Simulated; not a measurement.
## TaAlZn: energy from the work of forces and stress

```
CELL_PARAMETERS angstrom
8.26948 0.00000 0.00000
0.00000 2.52002 4.30514
0.00000 -2.52002 4.30514
ATOMIC_POSITIONS crystal
Ta 0.68582 0.66526 0.66526
Ta 0.80885 0.33652 0.33652
Ta 0.19115 0.33652 0.33652
Ta 0.31418 0.66526 0.66526
Al 0.75767 0.00272 0.00272
Al 0.24233 0.00272 0.00272
Al 0.50000 0.65409 0.16731
Al 0.50000 0.16731 0.65409
Zn 0.50000 0.16656 0.16656
Zn 0.00000 0.34721 0.82780
Zn 0.00000 0.82780 0.34721
Zn 0.00000 0.82806 0.82806
```

All numbers below come from DFT PBEsol, scalar-relativistic, plane waves, PAW.

Settings: cutoff 420 eV, Γ-centred mesh 4×8×8 on the computed 12-atom cell, Gaussian smearing of 0.10 eV; no spin polarisation.

At the start the stress (GPa, compression positive, xx yy zz yz xz xy) is -1.56 -1.98 -2.04 0.00 0.00 0.00 and the forces (eV/Å) are Ta1 (-0.02, 0.00, -0.01); Ta2 (0.03, 0.00, 0.00); Ta3 (-0.03, 0.00, 0.00); Ta4 (0.02, 0.00, -0.01); Al5 (0.04, 0.00, 0.02); Al6 (-0.04, 0.00, 0.02); Al7 (0.00, -0.03, -0.04); Al8 (0.00, 0.03, -0.04); Zn9 (0.00, 0.00, 0.01); Zn10 (0.00, 0.04, 0.04); Zn11 (0.00, -0.04, 0.04); Zn12 (0.00, 0.00, -0.02). Each variant moves atoms by u and then strains the cell by ε, so an atom ends at (r + u)(1 + ε); shears are tensor components, each standing twice in ε. The starting volume is 179.43 Å³.

Variant 1: strain (xx yy zz yz xz xy, %) 1.64 1.52 2.33 0.38 -0.39 -0.47, moves (Å) Ta1 (-0.027, -0.032, -0.051); Ta2 (-0.006, -0.025, -0.042); Ta3 (-0.033, 0.030, -0.022); Ta4 (0.057, -0.019, 0.014); Al5 (-0.043, 0.017, 0.011); Al6 (-0.038, -0.028, 0.075); Al7 (0.059, -0.029, -0.010); Al8 (0.024, 0.010, -0.021); Zn9 (-0.012, -0.008, 0.027); Zn10 (-0.059, 0.051, 0.016); Zn11 (0.048, 0.000, 0.039); Zn12 (0.030, 0.035, -0.036). There the stress is -9.18 -7.94 -9.52 -0.68 1.25 1.50 GPa and the forces (eV/Å) are Ta1 (0.15, 0.26, 0.36); Ta2 (0.18, 0.21, 0.29); Ta3 (0.46, -0.13, 0.32); Ta4 (-0.52, -0.02, -0.18); Al5 (0.74, -0.23, -0.11); Al6 (0.51, 0.36, -0.53); Al7 (-0.59, 0.44, 0.12); Al8 (-0.44, -0.53, 0.20); Zn9 (0.02, 0.01, -0.46); Zn10 (0.24, -0.45, -0.29); Zn11 (-0.55, 0.29, -0.47); Zn12 (-0.19, -0.22, 0.74).

Variant 2: strain (xx yy zz yz xz xy, %) 1.58 3.49 2.40 0.03 0.43 -0.37, moves (Å) Ta1 (-0.002, 0.023, 0.041); Ta2 (-0.017, -0.056, -0.016); Ta3 (-0.008, -0.028, -0.034); Ta4 (-0.033, -0.046, -0.019); Al5 (0.028, -0.063, 0.053); Al6 (0.050, -0.021, -0.037); Al7 (0.037, 0.060, -0.011); Al8 (-0.043, 0.062, -0.038); Zn9 (0.041, 0.043, 0.017); Zn10 (-0.038, -0.003, 0.028); Zn11 (0.004, 0.031, 0.010); Zn12 (-0.020, -0.002, 0.005). There the stress is -9.28 -13.65 -11.41 -0.30 -1.12 0.96 GPa and the forces (eV/Å) are Ta1 (-0.12, -0.13, -0.40); Ta2 (0.13, 0.29, 0.32); Ta3 (0.01, 0.17, 0.29); Ta4 (0.30, 0.30, 0.02); Al5 (-0.29, 0.43, -0.32); Al6 (-0.62, 0.09, 0.24); Al7 (-0.13, -0.46, -0.03); Al8 (0.39, -0.33, 0.33); Zn9 (-0.29, 0.00, -0.31); Zn10 (0.26, 0.15, -0.13); Zn11 (0.22, -0.54, 0.09); Zn12 (0.13, 0.01, -0.10).

Variant 3: strain (xx yy zz yz xz xy, %) 3.01 1.64 3.27 0.00 -0.79 0.00, moves (Å) Ta1 (0.027, 0.000, -0.001); Ta2 (-0.124, 0.000, -0.053); Ta3 (0.213, 0.000, -0.018); Ta4 (-0.007, 0.000, 0.059); Al5 (-0.009, 0.000, 0.032); Al6 (-0.061, 0.000, 0.084); Al7 (0.002, 0.024, 0.102); Al8 (0.002, -0.024, 0.102); Zn9 (0.196, 0.000, -0.280); Zn10 (-0.088, -0.069, -0.069); Zn11 (-0.088, 0.069, -0.069); Zn12 (-0.065, 0.000, 0.112). There the stress is -4.76 -9.50 -11.11 0.00 1.13 0.00 GPa and the forces (eV/Å) are Ta1 (-0.09, 0.00, 0.15); Ta2 (0.95, 0.00, 0.46); Ta3 (-1.67, 0.00, 0.23); Ta4 (0.37, 0.00, -0.23); Al5 (0.41, 0.00, -0.95); Al6 (0.61, 0.00, -0.24); Al7 (-0.21, -1.52, -2.09); Al8 (-0.21, 1.52, -2.09); Zn9 (-1.37, 0.00, 4.62); Zn10 (0.46, 1.56, 1.03); Zn11 (0.46, -1.56, 1.03); Zn12 (0.30, 0.00, -1.91).

Problem. Estimate each change of free energy from forces and stresses by the trapezoid rule along the path (r + tu)(1 + tε), t from 0 to 1, and compare with the computed change.

Solution. The derivative of the energy along the path is −F·u(1 + tε) for the atoms and −V σ(1 + tε)⁻¹ : ε for the cell, with F, σ and V taken at t (σ positive in compression; 1 eV/Å³ = 160.2 GPa). Averaging t = 0 and t = 1 gives, in meV per atom:
| variant | work on atoms | work on cell | sum | computed |
| --- | --- | --- | --- | --- |
| 1 | 17.4 | 30.0 | 47.4 | 49.8 |
| 2 | 13.1 | 51.2 | 64.4 | 68.0 |
| 3 | 145.5 | 40.1 | 185.6 | 195.9 |

The rule is exact for a quadratic energy surface and overshoots a term ct³ by c/2, so the difference between the last two columns measures the net anharmonic part along the path (terms of opposite sign can cancel, and the finite basis adds a little): 5 to 5 % here.

Spin–orbit coupling is left out, which can shift energies with elements as heavy as these.

Cost: 4 runs of about 10 core-minutes in all, on Arm Neoverse V2 (shared hosts).